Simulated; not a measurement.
**Non-collinear states of MnAu (P4/mmm)**

Geometry: a structure from the Materials Project, repeated to hold the magnetic orders; nothing is relaxed.

The runs share PBE, 9×9×5 k mesh, Fermi–Dirac smearing of 0.03 eV. PAW means the program on its default frozen-core files; LAPW is all-electron LAPW. Site moments are integrated in spheres about the atoms, whose radii differ between the methods.

Input of the first run:

```yaml
crystal:
  lattice:
    - [3.188725, 0.0, 0.0]
    - [0.0, 3.188725, 0.0]
    - [0.0, 0.0, 6.619726]
  atoms:
    - { symbol: Mn, position: [0.5, 0.5, 0.25], spin: 4.0, spin_axis: [0.0, 0.0, 1.0] }
    - { symbol: Mn, position: [0.5, 0.5, 0.75], spin: 4.0, spin_axis: [0.0, 0.0, 1.0] }
    - { symbol: Au, position: [0.0, 0.0, 0.0] }
    - { symbol: Au, position: [0.0, 0.0, 0.5] }
magnetization:
  noncollinear: true
kpoints:
  mp_grid: { grid: [9, 9, 5] }
scf:
  occupations: { method: fermi_dirac, width: 0.03 }
  lower_state_search: "off"
hamiltonian:
  xc: pbe
  pseudopotentials: { kind: paw }
output:
  eigenvalues: false
```

Command: `dft run input.yaml --threads 2 --pin off --max-ram 6144MiB --backend cpu --events-out ev --progress --plain --runs-dir out`

The input for «Mn2 tilted by 120° from z and held» by LAPW differs from it in these lines, output keys apart:

```diff
-    - { symbol: Mn, position: [0.5, 0.5, 0.75], spin: 4.0, spin_axis: [0.0, 0.0, 1.0] }
+    - { symbol: Mn, position: [0.5, 0.5, 0.75], spin: 4.0, spin_axis: [0.8660254, 0.0, -0.5] }
+  spin_locking: { lock_directions: true }
+  max_iter: 150
-  pseudopotentials: { kind: paw }
+  pseudopotentials: { kind: all_electron, lapw: { basis_error: 0.001 } }
```

The runs use spinors without spin–orbit coupling. In the held states a penalty keeps the direction of every atom that starts with a moment, the untilted ones along z, with sizes free, and the energy is taken at the target. Energies count from the run that starts parallel.

```tsv
state	ΔF PAW (meV/atom)	ΔF LAPW (meV/atom)	largest moment, PAW (μB)	size of M, PAW (μB/cell)	directions kept
parallel moments on spinors	0.0	0.0	3.98	8.33	yes
Mn2 tilted by 30° from z and held	-2.4	-2.4	3.97	8.01	yes
Mn2 tilted by 60° from z and held	?	–	3.98	7.23	yes
Mn2 tilted by 90° from z and held	?	–	3.98	5.90	yes
Mn2 tilted by 120° from z and held	-34.5	-34.6	3.97	4.15	yes
Mn2 tilted by 150° from z and held	-43.9	–	3.97	2.14	yes
start Mn1↑ Mn2↓ on spinors	-47.1	-47.2	3.97	0.00	yes
```

Question: Give the missing entry: row "Mn2 tilted by 90° from z and held", column "ΔF PAW (meV/atom)".

Answer: -24.2.

Question: What belongs in the row "Mn2 tilted by 60° from z and held", column "ΔF PAW (meV/atom)"?

Answer: -11.0.

Question: Fit ΔF(θ) = A(1 − cos θ) + B sin²θ to the PAW points, the reversed state at 180° included. How well does a Heisenberg model do?

Answer: A = -23.6 and B = +0.3 meV/atom, with a worst miss of 1.0 meV/atom. B is small beside A, so bilinear exchange describes the turn well.

For the state «start Mn1↑ Mn2↓ on spinors», by PAW: Site moments (μB): Mn1 (0.00, 0.00, 3.97); Mn2 (0.00, 0.00, -3.97); Au3 (0.00, 0.00, 0.00); Au4 (0.00, 0.00, 0.00). Cell moment 0.00 μB.

The runs typed with the search for lower states off end where their start leads. Spin–orbit coupling is left out although heavy atoms are present. The magnetic state is the one that this cell and start allow. It needn't be the compound's measured order, which may need a larger cell or be absent.

Cost: 11 timed runs behind this (inputs of 4 atoms) took 24 s to 8.3 min of wall time each (median 41 s), on 2 threads of AMD EPYC 7R13 (Zen 3). The hosts were shared, so the times are rough. The program was a development build.
